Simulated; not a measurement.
TiSi2:

```xyz
6
Lattice="1.7651 -6.7593 0.0000 1.7651 6.7593 0.0000 0.0000 0.0000 3.5652" Properties=species:S:1:pos:R:3 pbc="T T T"
Ti    1.7651    5.3653    0.8913
Ti    1.7651   -5.3653    2.6739
Si    1.7651   -3.3839    0.8913
Si    1.7651    3.3839    2.6739
Si    1.7651    0.7875    0.8913
Si    1.7651   -0.7875    2.6739
```

The cell comes from a database or a generator and needn't be the stable form of this composition.

Program: an electronic-structure code. Alike in all runs: task band structure; potentials or basis all-electron LAPW, scalar-relativistic; no spin polarisation; cell as given; k mesh 8 × 8 × 8; cutoff (eV) 212; smearing fermi-dirac 0.05 eV; basis error allowed 0.002 eV/atom.

Question: Order these runs on this cell by their pressure, lowest first.
A. level r2SCAN
B. level PBE
C. level LDA
D. level PBEsol

Answer: C (-5.4 GPa), D (-2.2 GPa), A (-0.2 GPa), B (1.8 GPa).

Time and hardware: 4 timed runs behind this (inputs of 6 atoms) took 28 to 33 s of wall time each, on 4 threads of Arm Neoverse V1. The hosts were shared with other jobs. The program was a development build.
